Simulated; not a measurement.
Here is a calculation.

input.yaml

```yaml
crystal:
  lattice:
    - [0.0, 2.7255, 2.7255]
    - [2.7255, 0.0, 2.7255]
    - [2.7255, 2.7255, 0.0]
  atoms:
    - { symbol: Se, position: [0.5, 0.5, 0.5] }
    - { symbol: Mg, position: [0.0, 0.0, 0.0] }
hamiltonian:
  xc: rpbe
  pseudopotentials: { kind: paw }
kpoints:
  mp_grid: { grid: [8, 8, 8] }
scf:
  occupations: { method: fermi_dirac, width: 0.05 }
output:
  forces: true
  stress: true
  eigenvalues: true
relax:
  f_tol: 0.01
  max_steps: 40
  cell: { stress_tol: 0.05 }
```

Potentials or basis: built-in PAW.

Run with:

```bash
$ dft run input.yaml --threads 2 --pin off --max-ram 5632MiB --backend cpu --events-out ev --progress --plain --runs-dir out
```

(1) Predict the relaxed volume.

(2) Predict the space group after relaxing (to 0.05 Å).

Results:

(1) 21.52 Å³/atom.

(2) Fm-3m (No. 225).

Caveat: the PAW data sets come from PBE, with cores solved anew for the run's functional, which leaves a small shift of forces and pressure.

Time and hardware: the RPBE cell relaxation behind this (2 atoms in its input) took 4.2 s on 2 threads of Arm Neoverse V1, with a peak memory of 0.24 GiB. The host was shared with other jobs. The program was a development build.
